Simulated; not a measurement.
Ta2Si (space group I4/mcm) relaxed with several functionals (plane waves to 420 eV, scalar-relativistic PAW, no spin-orbit coupling, symmetry kept). The database cell has 16.04 Å³/atom; its temperature or method isn't stated, so the comparison with it is no error of the functional. No moments.

```
functional conventional cell V (Å³/atom) against the database cell (%) gap on mesh (eV) largest moment (μB)
       PBE  a = 6.193 Å, b = 6.193 Å, c = 5.083 Å, α = 90.00°, β = 90.00°, γ = 90.00°        16.24                            1.3              0.00                 0.00
       LDA  a = 6.093 Å, b = 6.093 Å, c = 5.010 Å, α = 90.00°, β = 90.00°, γ = 90.00°        15.50                           -3.4              0.00                 0.00
PBE+D3(BJ) a = 6.135 Å, b = 6.135 Å, c = 5.031 Å, α = 90.00°, β = 90.00°, γ = 90.00°        15.78                           -1.6              0.00                 0.00
```

Run times: 3 of the runs behind this (inputs of 6 atoms) took 77 s to 2.4 min of wall time each, on 1 to 2 threads of Arm Neoverse V1 or Intel Xeon Platinum 8375C (Ice Lake). The hosts were shared, so the times are rough. The program was a development build.
